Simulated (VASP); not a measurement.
# SnO₂, self-consistent run: which settings are enough?

SnO₂, sheet, 3 atoms in the cell. AM05; PAW potentials O, Sn_d (PBE set). VASP 6.6.1.

Wanted: energy within 1 meV/atom.

POSCAR:
```
SnO2
1.0
    3.2341861505      0.0000000000      0.0000000000
    1.6170930752      2.8008873668      0.0000000000
    0.0000000000      0.0000000000     18.0307466749
O Sn
2 1
Direct
    0.0000000000      0.0000000000      0.4436865619
    0.6666666667      0.6666666667      0.5563134381
    0.3333333333      0.3333333333      0.5000000000
```

## Way to the ground state

| Way to the ground state | Energy less reference (meV/atom) | Time (s) |
|---|---|---|
| PBE orbitals, then all bands at once (ALGO All, ISEARCH 1) (time of both runs) | 0.0 | 122 |
| plain run (ALGO Normal) | no result | 124 |
| PBE orbitals, then ALGO Normal (time of both runs) | no result | 151 |
| ALGO Fast | no result | 158 |
| all bands at once from scratch | 0.6 | 155 |
| PBE orbitals, then damped steps (TIME 0.2) (time of both runs) | no result | 111 |
| PBE orbitals, then damped steps (TIME 0.5) (time of both runs) | no result | 108 |
| linear mixing | crashed | 75 |
| slow linear mixing | crashed | 28 |
| more empty bands | crashed | 135 |

Chosen: PBE orbitals, then all bands at once (ALGO All, ISEARCH 1) (time of both runs); no other choice that stays within half of the tolerance saves 30 % of the time.

VASP's message with linear mixing: ERROR FEXCP: supplied Exchange-correletion table is too small, maximal index : 4509.

VASP's message with slow linear mixing: ERROR FEXCP: supplied Exchange-correletion table is too small, maximal index : 4015.

VASP's message with more empty bands: EDDAV: Call to ZHEGV failed. Returncode = 9 2 16.

## The input

INCAR.step1:
```
SYSTEM = SnO2
LDIPOL = .True.
IDIPOL = 3
DIPOL = 0.5 0.5 0.500
ISMEAR = 0
SIGMA = 0.03
LWAVE = .True.
LCHARG = .True.
ISIF = 0
NELM = 100
ALGO = Normal
PREC = Accurate
LASPH = .True.
LREAL = .False.
EDIFF = 1E-5
GGA_COMPAT = .False.
ENCUT = 520
EFERMI = MIDGAP
NELMDL = -8
GGA = PE
```

INCAR.step2, as INCAR.step1 but for:
```
- LWAVE = .True.
- LCHARG = .True.
- ALGO = Normal
- EDIFF = 1E-5
- GGA = PE
+ GGA = AM
+ LWAVE = .False.
+ LCHARG = .False.
+ ALGO = All
+ EDIFF = 1E-6
+ ISTART = 1
+ ISEARCH = 1
```

KPOINTS:
```
k-points
0
Gamma
  6 6 1
```

Commands (each step's output is kept before the next begins):
```
cat potpaw_PBE.64/O/POTCAR potpaw_PBE.64/Sn_d/POTCAR > POTCAR
cp INCAR.step1 INCAR
mpirun -np 1 vasp_std > vasp.out
cp INCAR.step2 INCAR
mpirun -np 1 vasp_std > vasp.out
```

Limits: The sheet's bonds weren't relaxed.

The chosen input took VASP 6.6.1 122 s on 1 core (Intel Xeon 6975P-C (Granite Rapids)), a shared host.
